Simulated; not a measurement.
# How much do the gradients of AlHO2 depend on the method?

Cell: a COD entry whose atoms were relaxed with PBE, the cell held.

Space group Pnma (No. 62); a = 9.3200, b = 2.8120, c = 4.3150 Å.

| site | Wyckoff | site symmetry | x | y | z |
| --- | --- | --- | --- | --- | --- |
| Al | 4c | .m. | 0.8587 | 0.2500 | 0.0486 |
| H | 4c | .m. | 0.0950 | 0.2500 | 0.4230 |
| O9 | 4c | .m. | 0.1959 | 0.2500 | 0.6988 |
| O13 | 4c | .m. | 0.0549 | 0.2500 | 0.2017 |

One atom of each set is listed.

First run. All values are calculated (DFT, PBE, plane waves and PAW, scalar-relativistic, 420 eV cutoff, Γ-centred 3×7×5 k-points, Fermi–Dirac smearing 0.02 eV), not measured.

| site | V_zz (10²¹ V/m²) | η |
| --- | --- | --- |
| Al | 0.61 | 0.74 |
| H | 2.05 | 0.02 |
| O9 | -2.34 | 0.66 |
| O13 | 7.21 | 0.11 |

Second run. The same atoms and settings, except that the functional is r2SCAN and the cutoff is 500 eV.

**Question.** What does the second run give?

**Answer.** 

| site | V_zz | η | change of V_zz |
| --- | --- | --- | --- |
| Al | 0.60 | 0.71 | -0.01 |
| H | 1.94 | 0.03 | -0.11 |
| O9 | -2.27 | 0.65 | +0.07 |
| O13 | 7.49 | 0.10 | +0.28 |

The largest change of V_zz is on O13, from 7.21 to 7.49. In per cent, |V_zz| changes by -2 on Al, -6 on H, -3 to +4 on O (all sites that start above 0.5).

The entry's hydrogen positions were far off; the other atoms hardly move on relaxation.
For the first run: At this cell the PBE pressure is 12 GPa, so with PBE the cell would grow if it were relaxed. The entry's cell may itself be off.
For the second run: At this cell the principal stresses reach 6 GPa in size with r2SCAN, which can matter for small gradients. The largest force is 0.3 eV/Å, so the atoms aren't at the calculated equilibrium and relaxing them would move these values. With these PAW files V_zz is typically within 2 to 3 % of all-electron values, but misses above 10 % occur on Al.

Of two timed runs behind this (inputs of 16 atoms), the shorter took 13 s of wall time and the longer 29 s, on one thread of Intel Xeon 6975P-C (Granite Rapids). Launch command: `dft run input.yaml --threads 1 --pin off --max-ram 2560MiB --backend cpu --events-out ev --progress --plain --runs-dir out`. The hosts were shared with other jobs. The program was a development build.
